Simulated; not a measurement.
I:

```
I
1.0
     0.00000    2.36560    3.90984
     2.19225    0.00000    3.90984
     2.19225    2.36560    0.00000
I
1
Direct
  0.00000 0.00000 0.00000
```

- Program: an electronic-structure code
- Task: relaxation of cell and atoms
- Functional: RPBE
- Potentials or basis: all-electron LAPW, scalar-relativistic
- Basis error allowed: 0.001 eV/atom
- k mesh: 9 × 9 × 9
- Occupations: fermi-dirac, width 0.05 eV
- Spin: no spin polarisation

At the start: volume 40.55 Å³/atom.

**Question.** How do energy, volume and symmetry change on relaxing?

**Answer.** Over 14 steps the energy falls by 78.3 meV/atom and the volume is 61.57 Å³/atom (+51.8 %); space group Fmmm (No. 69, to 0.05 Å).

Step by step:
| step | energy change (eV) | largest force (eV/Å) | volume (Å³) |
| --- | --- | --- | --- |
| 1 | 0.0000 | 0.0000 | 40.55 |
| 2 | -0.0274 | 0.0000 | 43.58 |
| 3 | -0.0442 | 0.0000 | 46.08 |
| 4 | -0.0565 | 0.0000 | 48.12 |
| 5 | -0.0653 | 0.0000 | 50.27 |
| 6 | -0.0711 | 0.0000 | 52.33 |
| 7 | -0.0747 | 0.0000 | 54.37 |
| 8 | -0.0768 | 0.0000 | 56.41 |
| 9 | -0.0778 | 0.0000 | 58.44 |
| 10 | -0.0780 | 0.0000 | 59.75 |
| 11 | -0.0781 | 0.0000 | 60.49 |
| 12 | -0.0782 | 0.0000 | 61.15 |
| 13 | -0.0783 | 0.0000 | 61.57 |
| 14 | -0.0783 | 0.0000 | 61.57 |

Final structure:
```
I
1.0
     0.00000    2.30727    5.71862
     2.33322    0.00000    5.71862
     2.33322    2.30727    0.00000
I
1
Direct
  0.00000 0.00000 0.00000
```

Caveat: the volume moved by over 15 %; an odd number of electrons without spin polarisation forces a metal; a magnetic or distorted state may lie lower.

Time and hardware: the RPBE cell relaxation behind this took 1.9 min on one thread of Intel Xeon Platinum 8259CL (Skylake/Cascade Lake), with a peak memory of 0.38 GiB. The command was `dft run input.yaml --threads 1 --pin off --max-ram 3072MiB --backend cpu --events-out ev --progress --plain --runs-dir out`. The host was shared, so the time is rough. The program was a development build.
